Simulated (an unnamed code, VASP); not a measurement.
**HgSe: VASP beside the unnamed code**

```
Hg Se
1.0
     0.00000    3.15744    3.03600
     3.15744    0.00000    3.03600
     3.15744    3.15744    0.00000
Hg Se
1 1
Direct
  0.00000 0.00000 0.00000
  0.75000 0.75000 0.75000
```

Change from the starting cell: x and y stretched by +4 %, z held, PAW files.

Alike in both runs: task electric field gradients; functional PBE; k mesh 8 × 8 × 8; occupations fermi-dirac, width 0.01 eV; no spin polarisation.

|  | VASP | unnamed code |
| --- | --- | --- |
| version | VASP 6.6.1 | unnamed code |
| potentials or method | VASP PAW PBE potentials, release 64 (Hg, Se) | PAW with the unnamed code's default frozen-core files, scalar-relativistic |
| plane-wave cutoff (eV) | 520 | 420 |
| valence electrons in the cell | 18 | 36 |

The unnamed code gave:

| Item | Value |
| --- | --- |
| pressure (GPa) | 0.6 |
| largest component of the traceless stress (GPa) | 0.33 |
| Vzz of the field gradient on the site that differs most (V/Å²) | 22.7 |

Question: Estimate VASP's values.

Answer: Pressure (GPa): 0.8; largest component of the traceless stress (GPa): 0.33; Vzz of the field gradient on the site that differs most (V/Å²): 25.5.

The two sets of potentials don't hold the same shells in valence. The unnamed code warned: «gradients_without_spin_orbit».

 A k mesh can miss the band edges.
